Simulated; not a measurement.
## NbAl3 under changes of volume

One of the cells (15.774 Å³/atom); the others are scaled copies at fixed shape and fractional positions:

```
CELL_PARAMETERS angstrom
-1.91698 1.91698 4.29245
1.91698 -1.91698 4.29245
1.91698 1.91698 -4.29245
ATOMIC_POSITIONS crystal
Nb 0.00000 0.00000 0.00000
Al 0.25000 0.75000 0.50000
Al 0.75000 0.25000 0.50000
Al 0.50000 0.50000 0.00000
```

The cell comes from a database or a generator and needn't be the stable form of this composition.

| Property | Result |
| --- | --- |
| Program | unnamed code |
| Functional | PBEsol |
| Potentials or basis | all-electron LAPW, scalar-relativistic |
| Cutoff | 190 eV (chosen from the basis error) |
| Basis error allowed | 0.002 eV/atom |
| k mesh | 10 × 10 × 10 |
| Occupations | fermi-dirac, width 0.05 eV |
| Spin | no spin polarisation |

| volume (Å³/atom) | energy over the lowest point (meV/atom) | pressure (GPa) |
| --- | --- | --- |
| 14.828 | ? | ? |
| 15.143 | 6.79 | 4.7 |
| 15.459 | 0.58 | 1.7 |
| 15.774 | 0.00 | -1.0 |
| 16.089 | 4.49 | -3.5 |
| 16.405 | 13.57 | -5.7 |
| 16.720 | 26.79 | -7.7 |

What does the run at 14.828 Å³/atom give?

Energy over the lowest point 19.21 meV/atom; pressure 8.0 GPa.

Worked out: A Birch-Murnaghan fit of order 3 (a polynomial in V^(-2/3)) to the other rows has its minimum at 15.65 Å³/atom with B0 = V·E''(V) = 133 GPa and B' = 4.0 at fixed shape and positions, which overstates the stiffness. It gives 19.18 meV/atom at 14.828 Å³/atom, against the run's 19.21, and -dE/dV = 8.0 GPa, against 8.0.

Energies are extrapolated to zero smearing.

Timing: 7 timed runs behind this (PBEsol single point; inputs of 4 atoms) took 19 to 20 s of wall time each (median 20 s), on 2 threads of Arm Neoverse V2. Launch command: `dft run input.yaml --threads 2 --pin off --max-ram 6144MiB --backend cpu --events-out ev --progress --plain --runs-dir out`. The hosts were shared, so the times are rough. The program was a development build.
